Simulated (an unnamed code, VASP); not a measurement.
# Cross-check of Nb2AlC between VASP and the unnamed code, part 2 of 2

Aim: how closely do two programs agree when they are given the same cell, functional and k mesh? The structure shown comes from an earlier run, which isn't shown and may have moved the atoms alone.

VASP 6.6.1 and the unnamed code.

So far: The starting structure; the unnamed code: elastic constants, PBEsol.

**3. VASP: elastic constants, PBEsol**

Level of this step: PBEsol; plane waves and PAW (Al, Nb_sv, C) (VASP).

The same cell, functional, mesh and smearing now go to VASP, with its own data sets.

Lines of VASP's logs that name or quote its potential files are left out.

Contents of INCAR:

```
SYSTEM = Nb2AlC
PREC = Accurate
ENCUT = 600
EDIFF = 1E-08
NELM = 120
ISMEAR = 1
SIGMA = 0.25
LREAL = .FALSE.
ALGO = Normal
GGA = PS
NBANDS = 41
LASPH = .TRUE.
LORBIT = 11
LWAVE = .FALSE.
LCHARG = .FALSE.
ISIF = 3
IBRION = 6
NFREE = 2
POTIM = 0.015
NSW = 1
GGA_COMPAT = .FALSE.
KPAR = 2
```

Contents of POSCAR:

```
Nb2AlC
1.0
    3.0773301834      0.0000000000      0.0000000000
   -1.5386650917      2.6650461147      0.0000000000
    0.0000000000      0.0000000000     13.8861432429
Al Nb C
2 4 2
Direct
    0.3333333334      0.6666666668      0.7500000000
    0.6666666668      0.3333333334      0.2500000000
    0.3333333334      0.6666666668      0.0894906846
    0.6666666668      0.3333333334      0.5894906846
    0.6666666668      0.3333333334      0.9105093154
    0.3333333334      0.6666666668      0.4105093154
    0.0000000001      0.0000000001      0.0000000000
    0.0000000001      0.0000000001      0.5000000000
```

Contents of KPOINTS:

```
Automatic mesh
0
Gamma
4 4 4
0 0 0
```

PAW data sets: Al, Nb_sv and C (PBE family, release 64).

Started as:

```sh
$ mpirun -np 2 vasp_std
```

Numbers of over 12 decimals in the logs are rounded to 6 here.

The program printed:

```text
[banner, memory and clock lines left out]
running    2 mpi-ranks, on    1 nodes
 distrk:  each k-point on    1 cores,    2 groups
 distr:  one band on    1 cores,    1 groups

 POSCAR found type information on POSCAR AlNbC
 POSCAR found :  3 types and       8 ions
|                                                                             |
|               ----> ADVICE to this user running VASP <----                  |
|                                                                             |
|     You enforced a specific xc type in the INCAR file but a different       |
|     [... a line on the potential file left out ...]
|     I HOPE YOU KNOW WHAT YOU ARE DOING!                                     |
|                                                                             |

 LDA part: xc-table for (Slater+PW92), standard interpolation
 POSCAR, INCAR and KPOINTS ok, starting setup
 FFT: planning ... GRIDC
 FFT: planning ... GRID_SOFT
 FFT: planning ... GRID
 WAVECAR not read
 entering main loop
       N       E                     dE             d eps       ncg     rms          rms(c)
DAV:   1     0.828822977702E+03    0.82882E+03   -0.37692E+04   984   0.181E+03
DAV:   2    -0.612775504302E+01   -0.83495E+03   -0.81043E+03  1173   0.680E+02
DAV:   3    -0.796034723186E+02   -0.73476E+02   -0.72264E+02  1632   0.153E+02
DAV:   4    -0.843992955000E+02   -0.47958E+01   -0.47492E+01  1528   0.345E+01
DAV:   5    -0.847743166056E+02   -0.37502E+00   -0.37384E+00  1648   0.104E+01    0.218E+01
DAV:   6    -0.761857706620E+02    0.85885E+01   -0.53084E+01  1392   0.340E+01    0.625E+00
DAV:   7    -0.762037581119E+02   -0.17987E-01   -0.46346E+00  1576   0.103E+01    0.381E+00
DAV:   8    -0.761879639416E+02    0.15794E-01   -0.59969E-01  1391   0.367E+00    0.160E+00
DAV:   9    -0.761851804144E+02    0.27835E-02   -0.10198E-01  1528   0.196E+00    0.604E-01
DAV:  10    -0.761852668404E+02   -0.86426E-04   -0.21467E-02  1440   0.919E-01    0.856E-02
DAV:  11    -0.761853159701E+02   -0.49130E-04   -0.15512E-03  1416   0.307E-01    0.665E-02
DAV:  12    -0.761853504232E+02   -0.34453E-04   -0.29282E-04  1622   0.111E-01    0.153E-02
DAV:  13    -0.761853488585E+02    0.15647E-05   -0.49680E-05  1552   0.392E-02    0.671E-03
DAV:  14    -0.761853477019E+02    0.11566E-05   -0.67071E-06  1368   0.136E-02    0.301E-03
DAV:  15    -0.761853482339E+02   -0.53197E-06   -0.14250E-06  1616   0.547E-03    0.890E-04
DAV:  16    -0.761853482009E+02    0.33025E-07   -0.72874E-08  1120   0.143E-03    0.241E-04
DAV:  17    -0.761853482005E+02    0.37380E-09   -0.77962E-09   824   0.769E-04
   1 F= -.76185348E+02 E0= -.76185286E+02  d E =-.187841E-03
[... from here on, the cycles between the ionic steps are left out ...]
   2 F= -.76148641E+02 E0= -.76151349E+02  d E =0.812385E-02
  18 F= -.76184101E+02 E0= -.76184029E+02  d E =-.218014E-03
  19 F= -.76184101E+02 E0= -.76184029E+02  d E =-.218047E-03
  20 F= -.76182857E+02 E0= -.76182494E+02  d E =-.108904E-02
  21 F= -.76183358E+02 E0= -.76183626E+02  d E =0.804744E-03
  22 F= -.76183307E+02 E0= -.76183242E+02  d E =-.196065E-03
  23 F= -.76183307E+02 E0= -.76183241E+02  d E =-.196082E-03
  24 F= -.76183436E+02 E0= -.76183376E+02  d E =-.177468E-03
 Finite differences progress:
  Degree of freedom:  12/ 12
  Displacement:        1/  2
  Total:              23/ 24
 bond charge predicted
       N       E                     dE             d eps       ncg     rms          rms(c)
DAV:   1    -0.761828635639E+02    0.57208E-03   -0.19363E+00  1094   0.524E+00    0.225E-01
DAV:   2    -0.761838056729E+02   -0.94211E-03   -0.23964E-02  1563   0.107E+00    0.253E-01
DAV:   3    -0.761836305944E+02    0.17508E-03   -0.18851E-03  1459   0.293E-01    0.197E-01
DAV:   4    -0.761835177216E+02    0.11287E-03   -0.85915E-04  1427   0.225E-01    0.760E-02
DAV:   5    -0.761834435519E+02    0.74170E-04   -0.58337E-04  1460   0.234E-01    0.193E-02
DAV:   6    -0.761834363805E+02    0.71714E-05   -0.88637E-05  1619   0.882E-02    0.119E-02
DAV:   7    -0.761834358519E+02    0.52860E-06   -0.11009E-05  1521   0.259E-02    0.706E-03
DAV:   8    -0.761834356473E+02    0.20456E-06   -0.22819E-06  1488   0.119E-02    0.295E-03
DAV:   9    -0.761834356275E+02    0.19812E-07   -0.47657E-07  1585   0.550E-03    0.784E-04
DAV:  10    -0.761834356250E+02    0.25484E-08   -0.67855E-08  1305   0.178E-03
  25 F= -.76183436E+02 E0= -.76183376E+02  d E =-.177440E-03
 Finite differences progress:
  Degree of freedom:  12/ 12
  Displacement:        2/  2
  Total:              24/ 24
```

OUTCAR, selected parts (step 3):

```text
ion  position               nearest neighbor table
   1  0.333  0.667  0.750-   4 2.85   5 2.85   4 2.85   5 2.85   4 2.85   5 2.85
   2  0.667  0.333  0.250-   3 2.85   6 2.85   3 2.85   6 2.85   3 2.85   6 2.85
   3  0.333  0.667  0.089-   7 2.17   7 2.17   7 2.17   2 2.85   2 2.85   2 2.85
   4  0.667  0.333  0.589-   8 2.17   8 2.17   8 2.17   1 2.85   1 2.85   1 2.85
   5  0.667  0.333  0.911-   7 2.17   7 2.17   7 2.17   1 2.85   1 2.85   1 2.85
   6  0.333  0.667  0.411-   8 2.17   8 2.17   8 2.17   2 2.85   2 2.85   2 2.85
   7  0.000  0.000  0.000-   3 2.17   5 2.17   5 2.17   3 2.17   3 2.17   5 2.17
   8  0.000  0.000  0.500-   4 2.17   6 2.17   4 2.17   6 2.17   6 2.17   4 2.17

  LATTYP: Found a hexagonal cell.
 ALAT       =     3.0773301834
 C/A-ratio  =     4.5123995201

 Subroutine GETGRP returns: Found 24 space group operations
 (whereof 12 operations were pure point group operations)

The static configuration has the point symmetry D_3d.
 The point group associated with its full space group is D_6h.

 Found     12 irreducible k-points:

   k-points           NKPTS =     12   k-points in BZ     NKDIM =     12   number of bands    NBANDS=     41

   dimension x,y,z NGX =    28 NGY =   28 NGZ =  112
   dimension x,y,z NGXF=    56 NGYF=   56 NGZF=  224

   ENCUT  =  600.0 eV  44.10 Ry    6.64 a.u.   6.15  6.15 27.73*2*pi/ulx,y,z

   NELECT =      66.0000    total number of electrons

 k-points in reciprocal lattice and weights: Automatic mesh
   0.00000000  0.00000000  0.00000000       0.016
   0.25000000  0.00000000  0.00000000       0.094
   0.50000000  0.00000000  0.00000000       0.047
   0.25000000  0.25000000  0.00000000       0.094
   0.00000000  0.00000000  0.25000000       0.031
   0.25000000  0.00000000  0.25000000       0.188
   0.50000000  0.00000000  0.25000000       0.094
   0.25000000  0.25000000  0.25000000       0.188
   0.00000000  0.00000000  0.50000000       0.016
   0.25000000  0.00000000  0.50000000       0.094
   0.50000000  0.00000000  0.50000000       0.047
   0.25000000  0.25000000  0.50000000       0.094

 average (electrostatic) potential at core
       1 -69.0743       2 -69.0670       3 -77.9247       4 -77.9183       5 -77.9111
       6 -77.9177       7 -44.5382       8 -44.5382

 E-fermi :  10.8095

 k-point     1 :       0.0000    0.0000    0.0000
  band No.  band energies     occupation
    ...
     30       9.5338      2.00000
     31      10.2149      2.00392
     32      10.2149      2.00392
     33      10.2427      2.00615
     34      10.2427      2.00615
     35      11.6475     -0.00002
     36      11.6475     -0.00002
     37      11.7522     -0.00000
     38      11.7522     -0.00000
     39      12.5987     -0.00000
    ...

 k-point     2 :       0.2500    0.0000    0.0000
  band No.  band energies     occupation
    ...
     29       8.3470      2.00000
     30       8.8038      2.00000
     31       9.3629      2.00000
     32       9.7417      2.00000
     33      10.7578      1.34185
     34      11.2054     -0.04765
     35      11.3579     -0.00814
     36      11.3640     -0.00742
     37      12.0130     -0.00000
     38      12.1037     -0.00000
    ...

 k-point     3 :       0.5000    0.0000    0.0000
  band No.  band energies     occupation
    ...
     28       7.2580      2.00000
     29       7.5463      2.00000
     30       7.9510      2.00000
     31       9.1731      2.00000
     32       9.2784      2.00000
     33      11.6366     -0.00003
     34      12.0776     -0.00000
     35      12.2149     -0.00000
     36      12.3100     -0.00000
     37      12.5354     -0.00000
    ...

[...]
1 f  =   19.791311 THz   124.352473 2PiTHz  660.167066 cm-1    81.850248 meV
             X         Y         Z           dx          dy          dz
      0.000000  1.776697 10.414607     0.000000    0.015516    0.000000
      1.538665  0.888349  3.471536     0.000000    0.015516   -0.000000
      0.000000  1.776697  1.242680     0.000001    0.119252    0.000000
      1.538665  0.888349  8.185752     0.000001    0.119252   -0.000000
      1.538665  0.888349 12.643463     0.000001    0.119252    0.000000
      0.000000  1.776697  5.700391     0.000001    0.119252   -0.000000
      0.000000  0.000000  0.000000    -0.000004   -0.686525   -0.000000
      0.000000  0.000000  6.943072    -0.000004   -0.686525    0.000000

   2 f  =   19.791311 THz   124.352473 2PiTHz  660.167066 cm-1    81.850248 meV
             X         Y         Z           dx          dy          dz
      0.000000  1.776697 10.414607    -0.015516    0.000000    0.000000
      1.538665  0.888349  3.471536    -0.015516    0.000000   -0.000000
      0.000000  1.776697  1.242680    -0.119252    0.000001   -0.000000
      1.538665  0.888349  8.185752    -0.119252    0.000001    0.000000
      1.538665  0.888349 12.643463    -0.119252    0.000001   -0.000000
      0.000000  1.776697  5.700391    -0.119252    0.000001    0.000000
      0.000000  0.000000  0.000000     0.686525   -0.000004   -0.000000
      0.000000  0.000000  6.943072     0.686525   -0.000004    0.000000

   3 f  =   19.777352 THz   124.264765 2PiTHz  659.701441 cm-1    81.792517 meV
             X         Y         Z           dx          dy          dz
      0.000000  1.776697 10.414607     0.000000   -0.000000   -0.000000
      1.538665  0.888349  3.471536     0.000000   -0.000000   -0.000000
      0.000000  1.776697  1.242680    -0.000001    0.119483   -0.000000
      1.538665  0.888349  8.185752     0.000001   -0.119483   -0.000000
      1.538665  0.888349 12.643463    -0.000001    0.119483    0.000000
      0.000000  1.776697  5.700391     0.000001   -0.119483    0.000000
      0.000000  0.000000  0.000000     0.000004   -0.686621    0.000000
      0.000000  0.000000  6.943072    -0.000004    0.686621   -0.000000

   4 f  =   19.777352 THz   124.264765 2PiTHz  659.701441 cm-1    81.792517 meV
             X         Y         Z           dx          dy          dz
      0.000000  1.776697 10.414607     0.000000    0.000000    0.000000
      1.538665  0.888349  3.471536     0.000000    0.000000   -0.000000
      0.000000  1.776697  1.242680    -0.119483   -0.000001   -0.000000
      1.538665  0.888349  8.185752     0.119483    0.000001   -0.000000
      1.538665  0.888349 12.643463    -0.119483   -0.000001    0.000000
      0.000000  1.776697  5.700391     0.119483    0.000001    0.000000
      0.000000  0.000000  0.000000     0.686621    0.000004    0.000000
      0.000000  0.000000  6.943072    -0.686621   -0.000004   -0.000000

   5 f  =   19.126258 THz   120.173823 2PiTHz  637.983292 cm-1    79.099811 meV
             X         Y         Z           dx          dy          dz
      0.000000  1.776697 10.414607    -0.000000   -0.000000   -0.019363
      1.538665  0.888349  3.471536    -0.000000   -0.000000   -0.019363
      0.000000  1.776697  1.242680    -0.000000    0.000000   -0.118249
      1.538665  0.888349  8.185752    -0.000000   -0.000000   -0.118249
      1.538665  0.888349 12.643463    -0.000000    0.000000   -0.118249
      0.000000  1.776697  5.700391    -0.000000   -0.000000   -0.118249
      0.000000  0.000000  0.000000     0.000000   -0.000000    0.686775
      0.000000  0.000000  6.943072     0.000000    0.000000    0.686775

   6 f  =   19.112436 THz   120.086980 2PiTHz  637.522256 cm-1    79.042650 meV
             X         Y         Z           dx          dy          dz
      0.000000  1.776697 10.414607    -0.000000    0.000000   -0.000000
      1.538665  0.888349  3.471536    -0.000000    0.000000   -0.000000
      0.000000  1.776697  1.242680    -0.000000    0.000000   -0.115741
      1.538665  0.888349  8.185752    -0.000000    0.000000    0.115741
      1.538665  0.888349 12.643463    -0.000000    0.000000   -0.115741
      0.000000  1.776697  5.700391    -0.000000    0.000000    0.115741
      0.000000  0.000000  0.000000     0.000000   -0.000000    0.687901
      0.000000  0.000000  6.943072     0.000000   -0.000000   -0.687901

   7 f  =   10.853337 THz    68.193527 2PiTHz  362.028348 cm-1    44.885774 meV
             X         Y         Z           dx          dy          dz
      0.000000  1.776697 10.414607     0.000000    0.000000    0.605373
      1.538665  0.888349  3.471536    -0.000000    0.000000   -0.605373
      0.000000  1.776697  1.242680     0.000000    0.000000    0.258383
      1.538665  0.888349  8.185752     0.000000    0.000000   -0.258383
      1.538665  0.888349 12.643463     0.000000    0.000000   -0.258383
      0.000000  1.776697  5.700391     0.000000   -0.000000    0.258383
      0.000000  0.000000  0.000000     0.000000   -0.000000   -0.000000
      0.000000  0.000000  6.943072     0.000000    0.000000   -0.000000

   8 f  =   10.578628 THz    66.467481 2PiTHz  352.865052 cm-1    43.749671 meV
             X         Y         Z           dx          dy          dz
      0.000000  1.776697 10.414607    -0.000000    0.000000   -0.663031
      1.538665  0.888349  3.471536    -0.000000    0.000000   -0.663031
      0.000000  1.776697  1.242680     0.000000    0.000000    0.171410
      1.538665  0.888349  8.185752    -0.000000    0.000000    0.171410
      1.538665  0.888349 12.643463     0.000000    0.000000    0.171410
      0.000000  1.776697  5.700391    -0.000000    0.000000    0.171410
      0.000000  0.000000  0.000000     0.000000   -0.000000    0.040334
      0.000000  0.000000  6.943072     0.000000   -0.000000    0.040334

   9 f  =    8.588095 THz    53.960594 2PiTHz  286.468023 cm-1    35.517492 meV
             X         Y         Z           dx          dy          dz
      0.000000  1.776697 10.414607     0.000000   -0.000000    0.000000
      1.538665  0.888349  3.471536    -0.000000   -0.000000   -0.000000
      0.000000  1.776697  1.242680     0.000000   -0.000000   -0.500000
      1.538665  0.888349  8.185752    -0.000000   -0.000000   -0.500000
      1.538665  0.888349 12.643463     0.000000   -0.000000    0.500000
      0.000000  1.776697  5.700391    -0.000000   -0.000000    0.500000
      0.000000  0.000000  0.000000    -0.000000    0.000000   -0.000000
      0.000000  0.000000  6.943072     0.000000   -0.000000   -0.000000

  10 f  =    7.245169 THz    45.522738 2PiTHz  241.672816 cm-1    29.963597 meV
             X         Y         Z           dx          dy          dz
      0.000000  1.776697 10.414607     0.000000   -0.000000    0.365409
      1.538665  0.888349  3.471536    -0.000000   -0.000000   -0.365409
      0.000000  1.776697  1.242680     0.000000   -0.000000   -0.428063
      1.538665  0.888349  8.185752    -0.000000   -0.000000    0.428063
      1.538665  0.888349 12.643463    -0.000000   -0.000000    0.428063
      0.000000  1.776697  5.700391     0.000000   -0.000000   -0.428063
      0.000000  0.000000  0.000000    -0.000000    0.000000   -0.000000
      0.000000  0.000000  6.943072    -0.000000   -0.000000   -0.000000

  11 f  =    6.036997 THz    37.931572 2PiTHz  201.372550 cm-1    24.967003 meV
             X         Y         Z           dx          dy          dz
      0.000000  1.776697 10.414607    -0.000003   -0.435586   -0.000000
      1.538665  0.888349  3.471536     0.000003    0.435586    0.000000
      0.000000  1.776697  1.242680    -0.000002   -0.393869    0.000000
      1.538665  0.888349  8.185752     0.000002    0.393869   -0.000000
    [... 145 further lines ...]
      0.000000  0.000000  0.000000     0.136817   -0.089432    0.000000
      0.000000  0.000000  6.943072     0.136817   -0.089432    0.000000

 ELASTIC MODULI CONTR FROM IONIC RELAXATION (kBar)
 Direction    XX          YY          ZZ          XY          YZ          ZX
 --------------------------------------------------------------------------------
 XX        -273.4348     30.9411   -294.6956      0.0000      0.0000     -0.0000
 YY          30.9411   -273.4348   -294.6956     -0.0000     -0.0000      0.0000
 ZZ        -294.6956   -294.6956   -716.2700      0.0000     -0.0000      0.0000
 XY           0.0000     -0.0000      0.0000   -152.1879     -0.0000     -0.0000
 YZ           0.0000     -0.0000     -0.0000     -0.0000   -259.7701     -0.0000
 ZX          -0.0000      0.0000      0.0000     -0.0000     -0.0000   -259.7701
 --------------------------------------------------------------------------------

 TOTAL ELASTIC MODULI (kBar)
 Direction    XX          YY          ZZ          XY          YZ          ZX
 --------------------------------------------------------------------------------
 XX        4052.4014    939.1197    894.1118      0.0000      0.0000     -0.0000
 YY         939.1197   4052.4014    894.1118     -0.0000     -0.0000      0.0000
 ZZ         894.1118    894.1118   3630.6573      0.0000     -0.0000      0.0000
 XY           0.0000     -0.0000      0.0000   1556.6408     -0.0000     -0.0000
 YZ           0.0000     -0.0000     -0.0000     -0.0000   1501.8787     -0.0000
 ZX          -0.0000      0.0000      0.0000     -0.0000     -0.0000   1501.8787
 --------------------------------------------------------------------------------

 total charge
# of ion       s       p       d       tot
------------------------------------------
    1        0.420   0.370   0.000   0.789
    2        0.420   0.370   0.000   0.789
    3        2.178   6.059   2.480  10.717
    4        2.178   6.059   2.480  10.717
    5        2.178   6.059   2.480  10.717
    6        2.178   6.059   2.480  10.717
    7        0.889   1.543   0.000   2.432
    8        0.889   1.543   0.000   2.432
--------------------------------------------------
tot         11.329  28.062   9.920  49.311

[... 3 further parts left out ...]
```

CONTCAR:

```
Nb2AlC
   1.00000000000000
     3.0773301834000000    0.0000000000000000    0.0000000000000000
    -1.5386650917000000    2.6650461147000000    0.0000000000000000
     0.0000000000000000    0.0000000000000000   13.8861432428999994
  Al              Nb              C
     2     4     2
Direct
     0.3333333333999988    0.6666666667999976    0.7500000000000000
     0.6666666667999976    0.3333333333999988    0.2500000000000000
     0.3333333333999988    0.6666666667999976    0.0894906846000012
     0.6666666667999976    0.3333333333999988    0.5894906846000012
     0.6666666667999976    0.3333333333999988    0.9105093153999988
     0.3333333333999988    0.6666666667999976    0.4105093153999988
     0.0000000001000018    0.0000000001000018   -0.0010802135436468
     0.0000000001000018    0.0000000001000018    0.5000000000000000
```

The last energy, forces, stress and levels in OUTCAR belong to the last displaced cell, not to the cell of POSCAR. The k-mesh is coarse for a metal.

Levels, forces or a CONTCAR printed for this step are those of its last displaced cell, not of the structure at rest.

**4. Side by side**

Known differences besides the potentials themselves: the cutoff is 420 eV in the unnamed code and 600 eV in VASP; the unnamed code makes its cores anew for this functional, VASP keeps those of its PBE data sets; VASP takes each elastic constant from one size of strain, the unnamed code from those that its log lists. Total energies have different zeros and are not compared.

Both answers:

```
 quantity  unnamed  VASP  difference
C11 (GPa)   406.4  405.2     +0.29 %
C22 (GPa)   406.4  405.2     +0.29 %
C33 (GPa)   375.6  363.1     +3.46 %
C12 (GPa)    95.6   93.9     +1.81 %
C13 (GPa)    85.7   89.4     -4.18 %
C23 (GPa)    85.7   89.4     -4.18 %
C44 (GPa)   149.8  150.2     -0.25 %
C55 (GPa)   149.8  150.2     -0.25 %
C66 (GPa)   155.4  155.7     -0.16 %
```

**5. Summary of results**

| Item | Value |
| --- | --- |
| difference in C13 (elastic constants, PBEsol) | -4.2 % |

The difference in C13 is -4.2 % (elastic constants, PBEsol), within the 5 % picked in this series as the mark of a large difference. How closely two codes agree says nothing of how well the functional describes the real material.

[Lines on the potential files, build, host, timing and source positions are cut from VASP's logs without a mark.]

[Logs are printed without paths, hosts, clocks, repeated set-up lines and the standing remarks that a program may print on its own settings, such as how far it seeks lower states.]

[Hosts, paths, dates, database ids (printed as entryN), source tags and the programs' standing remarks are cut or masked in the printed files.]

[VASP runs that did not converge can be left out without a line of their own.]
